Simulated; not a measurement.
# CdS: one cell under several functionals

Aim: hold the geometry of CdS and change the functional (LDA, PBEsol, r²SCAN), with LAPW and PAW, to see how pressure and electronic structure move. Some runs scale the volume too.

The COD entry's cell or inner coordinates are ideal or old and differ from later refinements, so a difference from it is no clean test against experiment.

Method: DFT, scalar-relativistic, functionals as named in each step.

## (1) Starting point

The structure is cubic, space group F-43m (No. 216). The conventional cell has a = 5.820 Å, b = 5.820 Å, c = 5.820 Å, α = 90.00°, β = 90.00°, γ = 90.00°. Around Cd (site symmetry -43m) lie 4 S at 2.52 Å. Around S (site symmetry -43m) lie 4 Cd at 2.52 Å.

Coordinates:

```cif
data_structure
_symmetry_space_group_name_H-M 'F-43m'
_symmetry_Int_Tables_number 216
_cell_length_a 5.8200
_cell_length_b 5.8200
_cell_length_c 5.8200
_cell_angle_alpha 90.000
_cell_angle_beta 90.000
_cell_angle_gamma 90.000
_cell_volume 197.14
loop_
_atom_site_label
_atom_site_type_symbol
_atom_site_symmetry_multiplicity
_atom_site_Wyckoff_symbol
_atom_site_fract_x
_atom_site_fract_y
_atom_site_fract_z
_atom_site_occupancy
Cd1 Cd 4 a 0.00000 0.00000 0.00000 1
S1 S 4 c 0.25000 0.25000 0.25000 1
```

The file gives the conventional cell by its symmetry; the runs use the cell typed in the input.

Atoms are numbered in the order of the input: Cd1, S2.

## (2) LDA, LAPW

File input.yaml:

```yaml
crystal:
  lattice:
    - [0.0, 2.91, 2.91]
    - [2.91, 0.0, 2.91]
    - [2.91, 2.91, 0.0]
  atoms:
    - { symbol: Cd, position: [0.0, 0.0, 0.0] }
    - { symbol: S, position: [0.75, 0.75, 0.75] }
kpoints:
  mp_grid: { grid: [9, 9, 9] }
  band_path:
    path:
      - [0.0, 0.0, 0.0]
      - [-0.5, -0.5, 0.0]
      - [-0.375, -0.375, 0.25]
      - [-0.375, 0.0, 0.375]
      - [0.0, 0.0, 0.0]
      - [0.0, 0.0, 0.5]
      - [-0.5, -0.25, 0.25]
      - [-0.5, -0.5, 0.0]
    npoints: 5
scf:
  occupations: { method: fermi_dirac, width: 0.03 }
hamiltonian:
  xc: lda
  pseudopotentials: { kind: all_electron, lapw: { basis_error: 0.0005 } }
output:
  forces: true
  stress: true
  eigenvalues: true
```

Run with:

```bash
> dft run input.yaml --threads 1 --pin off --max-ram 2048MiB --backend cpu --events-out ev --progress --plain --runs-dir out
```

Log, cut to the lines that bear on the results:

```text
LAPW: plane waves up to 8.399 Å⁻¹, error target 5.0e-4 eV per atom; small_component_spin mean_spin; S in spheres of 1.099 Å, 14 of its electrons in bands, Dirac shells []; Cd in spheres of 1.421 Å, 20 of its electrons in bands, Dirac shells []
[...]
Pseudopotentials: kind: all_electron
Pseudopotential: Cd, LAPW, valence charge 20, Koelling and Harmon's equation, gaussian nucleus
Pseudopotential: S, LAPW, valence charge 14, Koelling and Harmon's equation, gaussian nucleus
Functional definition: SPW92
[...]
Crystal: 2 atoms, lattice volume = 49.284 Å³
Basis set: ecut = 268.77835603467474 eV, 531 PW (Γ), exchange–correlation at level 2
Bands: 21, of which v1, the nominal top of the filled ones, is band 17 counted from 1 (16 counted from 0)
Symmetry: 24 space group operations
Space group: F-43m (ITA 216), of the structure as read, at distance tolerance 3.7e-5 Å
k-points: 35 of 729 (time reversal used)
[...]
SCF iter   1: F=—  HF=-162930.976263 eV  |F-HF|=—  |Δ(HF+E_count)|=         —  Δρ=3.59e-2  dr2=1.26e0  ethr=3.70e-3  ⟨swp⟩=2.0  Hψ=5020  notcnv=0
[...]
the basis was enlarged: its passes take 1.2 MiB over the memory plan, 1 of 1 planned eigensolver slots
[...]
SCF iter   7: F=-162930.460601 eV  HF=-162930.460601 eV  |F-HF|=2.18e-9  |Δ(HF+E_count)|=   9.29e-8  Δρ=2.90e-6  dr2=4.11e-9  ethr=5.56e-10  ⟨swp⟩=3.0  Hψ=2097  notcnv=0
[...]
NSCF: frozen V_eff on 36 k-points
SCF converged after 7 iterations
Free energy (F): -162930.460601 eV
[...]
E sigma→0 (E₀):  -162930.460601 eV
Fermi energy:    8.029882 eV
[...]
--- Forces (eV/Å), atoms counted from 1 ---
  atom   1  Cd     0.00000000    -0.00000000     0.00000000
  atom   2  S     -0.00000000     0.00000000     0.00000000
[...]
--- Stress (GPa, compression-positive) ---
       -2.052153       0.000000      -0.000000
        0.000000      -2.052153       0.000000
       -0.000000       0.000000      -2.052153
  P = ⅓ Tr σ = -2.0522 GPa (-20.522 kbar)
--- Band table (eV; the first three rows and the last of 35) ---
  k-point 0: bands = ["-195.9943", "-141.6923", "-141.6923", "-141.6923", "-93.5279", "-54.6893", "-54.6893", "-54.6893", "-4.8398", "-0.2100", "-0.2100", "-0.2100", "0.2851", "0.2851", "7.5722", "7.5722", "7.5722", "8.4489", "13.9061", "13.9061", "13.9061"]
[...]
```

Run time: 21 s. Hardware: 1 thread of Arm Neoverse V1, shared host; peak memory 0.29 GiB.

This run gives: pressure -2.05 GPa; gap 0.88 eV, direct at Γ.

## (3) LDA, PAW

input.yaml: that of step 2 with these lines changed.

```diff
@@ -25,3 +25,3 @@
   xc: lda
-  pseudopotentials: { kind: all_electron, lapw: { basis_error: 0.0005 } }
+  pseudopotentials: { kind: paw }
 output:
@@ -30 +30,6 @@
   eigenvalues: true
+  efg: { contact_densities: true }
+  write_density: true
+  write_potential: true
+  elf: true
+  volumetric_format: npy
```

Run with:

```bash
> dft run input.yaml --threads 1 --pin off --max-ram 2048MiB --backend cpu --events-out ev --progress --plain --runs-dir out
```

Log, cut to the lines that bear on the results:

```text
Cd: output.efg is read without spin–orbit coupling, which moves field gradients at and beside such atoms by some per cent and up to a factor of two; PAW files take it under magnetization.noncollinear and magnetization.spin_orbit
[...]
Pseudopotentials: kind: paw
Pseudopotential: Cd, paw, valence charge 20, recommended cutoff 420 eV (normal)
Pseudopotential: S, paw, valence charge 6, recommended cutoff 420 eV (normal)
[... 1 set-up line as earlier in the session ...]
[...]
Crystal: 2 atoms, lattice volume = 49.284 Å³
Basis set: ecut = 420 eV, 941 PW (Γ)
Bands: 17, of which v1, the nominal top of the filled ones, is band 13 counted from 1 (12 counted from 0)
[... 2 set-up lines as earlier in the session ...]
k-points: 35 of 729 (time reversal used)
[...]
  atom   1  Cd    -0.00000000     0.00000000     0.00000000
  atom   2  S      0.00000000    -0.00000000     0.00000000
[...]
--- Stress (GPa, compression-positive) ---
       -2.073707       0.000000      -0.000000
       -0.000000      -2.073707       0.000000
        0.000000       0.000000      -2.073707
  P = ⅓ Tr σ = -2.0737 GPa (-20.737 kbar)
--- PAW observables at the nuclei: V_zz in 10²¹ V/m², potentials from the cell's mean, atoms counted from 1 ---
  atom   1  Cd V_zz =    -0.000000   η = 0.0000   by run symmetry: forbidden
            electrostatic potential = -7703.958417 V   contact ρ = 1031719.727014 e/Å³
  atom   2  S  V_zz =    -0.000000   η = 0.0000   by run symmetry: forbidden
            electrostatic potential = -1633.711347 V   contact ρ = 19603.487199 e/Å³
--- Band table (eV; the first three rows and the last of 35) ---
  k-point 0: bands = ["-94.4128", "-55.5624", "-55.5624", "-55.5624", "-5.6871", "-1.0607", "-1.0607", "-1.0607", "-0.5665", "-0.5665", "6.7234", "6.7234", "6.7234", "7.6017", "13.0592", "13.0592", "13.0592"]
[...]
```

It took 7.8 s on 1 thread of Arm Neoverse V1, shared host; peak memory 0.35 GiB.

In short: pressure -2.07 GPa; gap 0.88 eV, direct at Γ.

## (4) LDA, LAPW, volume × 0.96

File input.yaml:

```yaml
crystal:
  lattice:
    - [0.0, 2.8706708545, 2.8706708545]
    - [2.8706708545, 0.0, 2.8706708545]
    - [2.8706708545, 2.8706708545, 0.0]
  atoms:
    - { symbol: Cd, position: [0.0, 0.0, 0.0] }
    - { symbol: S, position: [0.75, 0.75, 0.75] }
kpoints:
  mp_grid: { grid: [9, 9, 9] }
scf:
  occupations: { method: fermi_dirac, width: 0.03 }
hamiltonian:
  xc: lda
  pseudopotentials: { kind: all_electron, lapw: { basis_error: 0.0005 } }
output:
  forces: true
  stress: true
  eigenvalues: true
```

Run with:

```bash
> dft run input.yaml --threads 1 --pin off --max-ram 2048MiB --backend cpu --events-out ev --progress --plain --runs-dir out
```

Log, cut to the lines that bear on the results:

```text
LAPW: plane waves up to 8.533 Å⁻¹, error target 5.0e-4 eV per atom; small_component_spin mean_spin; S in spheres of 1.084 Å, 14 of its electrons in bands, Dirac shells []; Cd in spheres of 1.402 Å, 20 of its electrons in bands, Dirac shells []
[...]
[... 4 set-up lines as earlier in the session ...]
[...]
Crystal: 2 atoms, lattice volume = 47.313 Å³
Basis set: ecut = 277.4013796431943 eV, 531 PW (Γ), exchange–correlation at level 2
Bands: 21, of which v1, the nominal top of the filled ones, is band 17 counted from 1 (16 counted from 0)
[... 1 set-up line as earlier in the session ...]
Space group: F-43m (ITA 216), of the structure as read, at distance tolerance 3.6e-5 Å
k-points: 35 of 729 (time reversal used)
[...]
SCF iter   1: F=—  HF=-162930.985654 eV  |F-HF|=—  |Δ(HF+E_count)|=         —  Δρ=3.69e-2  dr2=1.24e0  ethr=3.65e-3  ⟨swp⟩=2.0  Hψ=5031  notcnv=0
[...]
the basis was enlarged: its passes take 91.4 KiB over the memory plan, 1 of 1 planned eigensolver slots
[...]
SCF iter   7: F=-162930.470309 eV  HF=-162930.470309 eV  |F-HF|=1.57e-9  |Δ(HF+E_count)|=   7.76e-8  Δρ=2.67e-6  dr2=2.96e-9  ethr=4.41e-10  ⟨swp⟩=3.0  Hψ=2088  notcnv=0
[...]
SCF converged after 7 iterations
Free energy (F): -162930.470309 eV
[...]
E sigma→0 (E₀):  -162930.470309 eV
Fermi energy:    8.706679 eV
[...]
--- Forces (eV/Å), atoms counted from 1 ---
  atom   1  Cd     0.00000000    -0.00000000     0.00000000
  atom   2  S     -0.00000000     0.00000000    -0.00000000
[...]
--- Stress (GPa, compression-positive) ---
        0.578036      -0.000000      -0.000000
       -0.000000       0.578036       0.000000
       -0.000000       0.000000       0.578036
  P = ⅓ Tr σ = 0.5780 GPa (5.780 kbar)
--- Band table (eV; the first three rows and the last of 35) ---
[... band rows left out ...]
[...]
```

Run time: 18 s. Hardware: 1 thread of Arm Neoverse V1, shared host; peak memory 0.29 GiB.

Result: pressure 0.58 GPa; gap on the k mesh 0.96 eV (an odd mesh misses the zone boundary).

## (5) LDA, PAW, volume × 0.96

input.yaml: that of step 4 with these lines changed.

```diff
@@ -14,3 +14,3 @@
   xc: lda
-  pseudopotentials: { kind: all_electron, lapw: { basis_error: 0.0005 } }
+  pseudopotentials: { kind: paw }
 output:
@@ -19 +19,2 @@
   eigenvalues: true
+  efg: { contact_densities: true }
```

Run with:

```bash
> dft run input.yaml --threads 1 --pin off --max-ram 2048MiB --backend cpu --events-out ev --progress --plain --runs-dir out
```

Log, cut to the lines that bear on the results:

```text
Cd: output.efg is read without spin–orbit coupling, which moves field gradients at and beside such atoms by some per cent and up to a factor of two; PAW files take it under magnetization.noncollinear and magnetization.spin_orbit
[...]
[... 4 set-up lines as earlier in the session ...]
[...]
Crystal: 2 atoms, lattice volume = 47.313 Å³
Basis set: ecut = 420 eV, 941 PW (Γ)
Bands: 17, of which v1, the nominal top of the filled ones, is band 13 counted from 1 (12 counted from 0)
[... 2 set-up lines as earlier in the session ...]
k-points: 35 of 729 (time reversal used)
[...]
  atom   1  Cd    -0.00000000     0.00000000    -0.00000000
  atom   2  S      0.00000000    -0.00000000     0.00000000
[...]
--- Stress (GPa, compression-positive) ---
        0.551392       0.000000      -0.000000
        0.000000       0.551392       0.000000
       -0.000000       0.000000       0.551392
  P = ⅓ Tr σ = 0.5514 GPa (5.514 kbar)
--- PAW observables at the nuclei: V_zz in 10²¹ V/m², potentials from the cell's mean, atoms counted from 1 ---
  atom   1  Cd V_zz =    +0.000000   η = 0.0000   by run symmetry: forbidden
            electrostatic potential = -7704.529206 V   contact ρ = 1031721.633737 e/Å³
  atom   2  S  V_zz =    +0.000000   η = 0.0000   by run symmetry: forbidden
            electrostatic potential = -1634.308765 V   contact ρ = 19602.993999 e/Å³
--- Band table (eV; the first three rows and the last of 35) ---
  k-point 0: bands = ["-93.9062", "-55.0575", "-55.0575", "-55.0575", "-5.3523", "-0.6294", "-0.6294", "-0.6294", "-0.0768", "-0.0768", "7.3233", "7.3233", "7.3233", "8.2868", "13.6428", "13.6428", "13.6428"]
[...]
```

Wall time 5 s (1 thread of Arm Neoverse V1, shared host); peak memory 0.34 GiB.

Read from it: pressure 0.55 GPa; gap on the k mesh 0.96 eV (an odd mesh misses the zone boundary).

## (6) PBEsol, LAPW

File input.yaml:

```yaml
crystal:
  lattice:
    - [0.0, 2.91, 2.91]
    - [2.91, 0.0, 2.91]
    - [2.91, 2.91, 0.0]
  atoms:
    - { symbol: Cd, position: [0.0, 0.0, 0.0] }
    - { symbol: S, position: [0.75, 0.75, 0.75] }
kpoints:
  mp_grid: { grid: [9, 9, 9] }
  band_path:
    path:
      - [0.0, 0.0, 0.0]
      - [-0.5, -0.5, 0.0]
      - [-0.375, -0.375, 0.25]
      - [-0.375, 0.0, 0.375]
      - [0.0, 0.0, 0.0]
      - [0.0, 0.0, 0.5]
      - [-0.5, -0.25, 0.25]
      - [-0.5, -0.5, 0.0]
    npoints: 5
scf:
  occupations: { method: fermi_dirac, width: 0.03 }
hamiltonian:
  xc: pbesol
  pseudopotentials: { kind: all_electron, lapw: { basis_error: 0.0005 } }
output:
  forces: true
  stress: true
  eigenvalues: true
```

Run with:

```bash
> dft run input.yaml --threads 1 --pin off --max-ram 2048MiB --backend cpu --events-out ev --progress --plain --runs-dir out
```

Log, cut to the lines that bear on the results:

```text
LAPW: plane waves up to 8.391 Å⁻¹, error target 5.0e-4 eV per atom; small_component_spin mean_spin; S in spheres of 1.098 Å, 14 of its electrons in bands, Dirac shells []; Cd in spheres of 1.422 Å, 20 of its electrons in bands, Dirac shells []
[...]
[... 3 set-up lines as earlier in the session ...]
Functional definition: PBEsol
[...]
Crystal: 2 atoms, lattice volume = 49.284 Å³
Basis set: ecut = 268.271557120338 eV, 531 PW (Γ), exchange–correlation at level 2
Bands: 21, of which v1, the nominal top of the filled ones, is band 17 counted from 1 (16 counted from 0)
[... 2 set-up lines as earlier in the session ...]
[...]
the basis was enlarged: its passes take 1.3 MiB over the memory plan, 1 of 1 planned eigensolver slots
[...]
SCF iter   7: F=-163011.850391 eV  HF=-163011.850391 eV  |F-HF|=3.23e-9  |Δ(HF+E_count)|=   5.81e-7  Δρ=3.05e-6  dr2=3.48e-9  ethr=8.43e-10  ⟨swp⟩=3.0  Hψ=2155  notcnv=0
[...]
NSCF: frozen V_eff on 36 k-points
SCF converged after 7 iterations
Free energy (F): -163011.850391 eV
[...]
E sigma→0 (E₀):  -163011.850391 eV
Fermi energy:    8.271073 eV
[...]
--- Forces (eV/Å), atoms counted from 1 ---
  atom   1  Cd     0.00000000    -0.00000000     0.00000000
  atom   2  S     -0.00000000     0.00000000    -0.00000000
[...]
--- Stress (GPa, compression-positive) ---
        0.163681       0.000000      -0.000000
        0.000000       0.163681       0.000000
       -0.000000       0.000000       0.163681
  P = ⅓ Tr σ = 0.1637 GPa (1.637 kbar)
--- Band table (eV; the first three rows and the last of 35) ---
[... band rows left out ...]
[...]
```

Run time: 22 s. Hardware: 1 thread of Arm Neoverse V1, shared host; peak memory 0.3 GiB.

This run gives: pressure 0.16 GPa; gap 1.02 eV, direct at Γ.

## (7) PBEsol, PAW

input.yaml: that of step 6 with these lines changed.

```diff
@@ -25,3 +25,3 @@
   xc: pbesol
-  pseudopotentials: { kind: all_electron, lapw: { basis_error: 0.0005 } }
+  pseudopotentials: { kind: paw }
 output:
@@ -30 +30,6 @@
   eigenvalues: true
+  efg: { contact_densities: true }
+  write_density: true
+  write_potential: true
+  elf: true
+  volumetric_format: npy
```

Run with:

```bash
> dft run input.yaml --threads 1 --pin off --max-ram 2048MiB --backend cpu --events-out ev --progress --plain --runs-dir out
```

Log:

```text
Cd: output.efg is read without spin–orbit coupling, which moves field gradients at and beside such atoms by some per cent and up to a factor of two; PAW files take it under magnetization.noncollinear and magnetization.spin_orbit
Engine: dft
[... 4 set-up lines as earlier in the session ...]
  exchange = pbesol_x
  correlation = pbesol_c
Crystal: 2 atoms, lattice volume = 49.284 Å³
Basis set: ecut = 420 eV, 941 PW (Γ), exchange–correlation on 60×60×60 points (8 copies of the dense FFT grid, shifted against one another)
Bands: 17, of which v1, the nominal top of the filled ones, is band 13 counted from 1 (12 counted from 0)
[... 2 set-up lines as earlier in the session ...]
k-points: 35 of 729 (time reversal used)
Non-local potential: Cd, projectors of the file, l = 0: 3, l = 1: 2, l = 2: 2, l = 3: 1
Non-local potential: S, projectors of the file, l = 0: 2, l = 1: 2, l = 2: 2
PAW form: soft (Blöchl's): semilocal exchange-correlation on the pseudo side does not see the compensation charge
PAW frozen core: Cd, regenerated for the run's functional, and the local potential with it (the file was generated under x = pbe(κ = 0.804, μ = 0.2195149727645171), c = pbe(β = 0.06672455060314922))
PAW frozen core: S, regenerated for the run's functional, and the local potential with it (the file was generated under x = pbe(κ = 0.804, μ = 0.2195149727645171), c = pbe(β = 0.06672455060314922))
PAW one-centre angular grid: Cd, 590 points (default); XC on 64 Gauss nodes
PAW one-centre angular grid: S, 110 points (default); XC on 64 Gauss nodes
Initial density: superposition of atomic densities (neutral atoms: chi_scale 0, normalization atom), corrected by the library's trained network
Initial wavefunctions: pseudopotential atomic-orbital guess
Functional: x = pbesol(κ = 0.804, μ = 0.12345679012345678), c = pbesol(β = 0.046)
SCF iter   1: F=—  HF=-9070.228584 eV  |F-HF|=—  |Δ(HF+E_count)|=         —  Δρ=5.29e-3  dr2=1.86e-2  ethr=1.77e-3  ⟨swp⟩=5.7  Hψ=2979  notcnv=0
preconditioner: auto → none  [insulator: Δε(μ)=0.948 eV  Ē_g=12.254 eV  σ=0.030 eV  W_gap=1.00  n_scr=14 (ndim 8)  ℏωp=22.4 eV  f_vac=0.127  D(μ)=0.00/eV (n_scr^D=0)  ε∞_Penn≈4.4]
SCF iter   2: F=—  HF=-9070.223233 eV  |F-HF|=—  |Δ(HF+E_count)|=   5.35e-3  Δρ=1.09e-3  dr2=3.25e-4  ethr=7.16e-5  ⟨swp⟩=2.6  Hψ=1330  notcnv=0
SCF iter   3: F=—  HF=-9070.223215 eV  |F-HF|=—  |Δ(HF+E_count)|=   1.86e-5  Δρ=4.95e-4  dr2=6.20e-5  ethr=1.25e-6  ⟨swp⟩=2.0  Hψ=892  notcnv=0
SCF iter   4: F=—  HF=-9070.223214 eV  |F-HF|=—  |Δ(HF+E_count)|=   1.89e-7  Δρ=2.37e-4  dr2=2.41e-5  ethr=2.39e-7  ⟨swp⟩=2.0  Hψ=874  notcnv=0
SCF iter   5: F=—  HF=-9070.223210 eV  |F-HF|=—  |Δ(HF+E_count)|=   4.57e-6  Δρ=2.10e-5  dr2=1.60e-7  ethr=9.27e-8  ⟨swp⟩=2.1  Hψ=891  notcnv=0
SCF iter   6: F=-9070.223210 eV  HF=-9070.223210 eV  |F-HF|=8.93e-9  |Δ(HF+E_count)|=   1.09e-7  Δρ=5.38e-6  dr2=9.13e-9  ethr=3.85e-10  ⟨swp⟩=8.7  Hψ=3845  notcnv=0
SCF 1 converged in 6 iterations: F = -9070.223210 eV  dr2 = 9.13e-9
NSCF: frozen V_eff on 36 k-points
SCF converged after 6 iterations
Free energy (F): -9070.223210 eV
Harris-Foulkes:  -9070.223210 eV  (|F-HF|=8.93e-9)
Internal energy: -9070.223210 eV  (E = F + TS)
E sigma→0 (E₀):  -9070.223210 eV
Fermi energy:    7.426781 eV
--- Per-component energies (eV) ---
  E_band       = -506.993424
  E_kinetic    = 611.396130
  E_local      = -4002.817907  (includes V_loc(G=0)·N_el)
  E_nonlocal   = 65.407837
  E_hartree    = 1835.912608
  E_xc         = -271.304912
  E_vxc        = -308.048825  (∫ρ·V_xc dr)
  E_paw        = -4598.197536  (= ΣΔE_a)
  E_vpaw       = -544.761841  (= ΣTr[D̂ρ^β])
  E_aug_tail   = 0.000014  (compensation charges beyond the density's cutoff)
  E_ewald      = -2711.023354
  E_core_change = 0.403909  (= ΣΔE_core)
  E_smearing   = -0.000000  (= −TS)
  E_closure    = 0.000000  (closes the sum)
  Σ components = -9070.223210   (vs F -9070.223210, Δ=0.00e0)
--- Forces (eV/Å), atoms counted from 1 ---
  atom   1  Cd    -0.00000000     0.00000000    -0.00000000
  atom   2  S      0.00000000    -0.00000000     0.00000000
  max |Σ_I F_I| component: 1.02e-16 eV/Å
--- Stress (GPa, compression-positive) ---
        0.137658      -0.000000      -0.000000
       -0.000000       0.137658       0.000000
       -0.000000       0.000000       0.137658
  P = ⅓ Tr σ = 0.1377 GPa (1.377 kbar)
--- PAW observables at the nuclei: V_zz in 10²¹ V/m², potentials from the cell's mean, atoms counted from 1 ---
  atom   1  Cd V_zz =    +0.000000   η = 0.0000   by run symmetry: forbidden
            electrostatic potential = -7704.035415 V   contact ρ = 1034375.527460 e/Å³
  atom   2  S  V_zz =    +0.000000   η = 0.0000   by run symmetry: forbidden
            electrostatic potential = -1633.455478 V   contact ρ = 19699.548213 e/Å³
--- Band table (eV; the first three rows and the last of 35) ---
  k-point 0: bands = ["-94.3093", "-55.4116", "-55.4116", "-55.4116", "-5.5217", "-0.8503", "-0.8503", "-0.8503", "-0.3528", "-0.3528", "6.8990", "6.8990", "6.8990", "7.9157", "13.3170", "13.3170", "13.3170"]
  k-point 1: bands = ["-94.3093", "-55.4117", "-55.4116", "-55.4116", "-5.4699", "-0.8317", "-0.8317", "-0.8093", "-0.3539", "-0.3539", "5.9965", "6.7981", "6.7981", "8.6654", "13.0859", "13.4810", "13.4810"]
  k-point 2: bands = ["-94.3093", "-55.4119", "-55.4116", "-55.4116", "-5.3376", "-0.7883", "-0.7883", "-0.6632", "-0.3513", "-0.3513", "4.6752", "6.5578", "6.5578", "9.4516", "12.9759", "13.7795", "13.7795"]
  k-point 34: bands = ["-94.3092", "-55.4121", "-55.4120", "-55.4118", "-4.9487", "-0.6210", "-0.5945", "-0.4061", "-0.3363", "0.2585", "2.9204", "4.4619", "4.9024", "12.1277", "12.1635", "13.8322", "15.2376"]
```

Wall time 7.7 s (1 thread of Arm Neoverse V1, shared host); peak memory 0.36 GiB.

Read from it: pressure 0.14 GPa; gap 1.02 eV, direct at Γ.

(Part 1 of 2 ends here.)
